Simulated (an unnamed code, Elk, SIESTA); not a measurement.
**One calculation of BiTe, 3 ways**

```
CELL_PARAMETERS angstrom
0.00000 3.23500 3.23500
3.23500 0.00000 3.23500
3.23500 3.23500 0.00000
ATOMIC_POSITIONS crystal
Bi 0.00000 0.00000 0.00000
Te 0.50000 0.50000 0.50000
```

Alike in all runs: task equation of state; functional PBEsol; k mesh 7 × 7 × 7; occupations fermi-dirac, width 0.05 eV; no spin polarisation; no spin-orbit coupling.

```csv
program and potentials,plane-wave cutoff (eV),notes,equilibrium volume (Å³/atom),bulk modulus (GPa)
"SIESTA, files PseudoDojo sr-pbesol-0.4.1-standard, DZP (energy shift 0.003 Ry; two zetas on semicore shells)",-,atomic basis; noisy fit,33.28,52.2
"unnamed code, all-electron LAPW, scalar-relativistic",-,-,?,?
"Elk, all-electron APW+lo, large basis",-,-,32.85,52.9
```

Estimate from the other rows what the run with the unnamed code, all-electron LAPW, scalar-relativistic gave.

Equilibrium volume 32.82 Å³/atom; bulk modulus 53.1 GPa. The other rows, which needn't bracket it: equilibrium volume 32.85 to 33.28; bulk modulus 52.2 to 52.9.

The unnamed code was a development build.
